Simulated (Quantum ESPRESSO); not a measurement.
**MgSe: Berry-phase polarisation with AM05**

Crystal: MgSe.

```
CELL_PARAMETERS angstrom
0.00000 2.96893 2.96893
2.96893 0.00000 2.96893
2.96893 2.96893 0.00000
ATOMIC_POSITIONS crystal
Se 0.74436 0.75134 0.75082
Mg 0.99579 0.00543 0.00750
```

The cell comes from a database or a generator and needn't be the stable form of this composition.

The cell isn't the ideal one: atoms moved at random, drawn with an rms of 0.05 Å.

```yaml
Program: Quantum ESPRESSO 7.5
Task: Berry-phase polarisation
Functional: AM05
Potentials_or_basis: SSSP 1.3 efficiency PBE
Cutoff: 748 eV
Density_cutoff: 5987 eV
k_mesh: 5 × 5 × 5
Occupations: fermi-dirac, width 0.05 eV
Spin: no spin polarisation
Mixing_beta: 0.5
Most_SCF_iterations: 120
SCF_threshold: 4e-10 Ry
k_points_per_string: 10 × 10 × 10
```

```yaml
Pressure: 0.6 GPa
Largest_force: 0.203 eV/Å
Band_gap_on_the_k_mesh: 2.57 eV, direct
```

Forces in eV/Å, atoms in the order of the input:
```
Se   0.154  0.113  0.070
Mg  -0.154 -0.113 -0.070
```

Stress tensor (GPa, compression positive):
```
 0.56 -0.26 -0.40
-0.26  0.57 -0.55
-0.40 -0.55  0.58
```

Levels at points of the mesh, in eV from the valence-band top:
```
           k point  band 1  band 2  band 3  band 4  band 5  band 6  band 7  band 8  band 9
(0.00, 0.00, 0.00)  -11.71   -0.10   -0.08    0.00    2.57    7.04    7.06    7.06   10.23
```

Berry-phase polarisation along the lattice vectors (C/m²): 0.645, 0.652, 0.658; quanta: 2.571, 2.571, 2.571

Berry phases in units of 2π:
| direction | ionic | electronic | their sum is defined modulo |
| --- | --- | --- | --- |
| a1 | 0.458 | 0.044 | 2 |
| a2 | 0.519 | -0.012 | 2 |
| a3 | 0.520 | -0.008 | 2 |

It took 110 s on 1 thread of Arm Neoverse V1, on a shared host, peak memory 0.26 GiB.

Caveat: the potentials were made for another functional, which shifts forces and pressure.
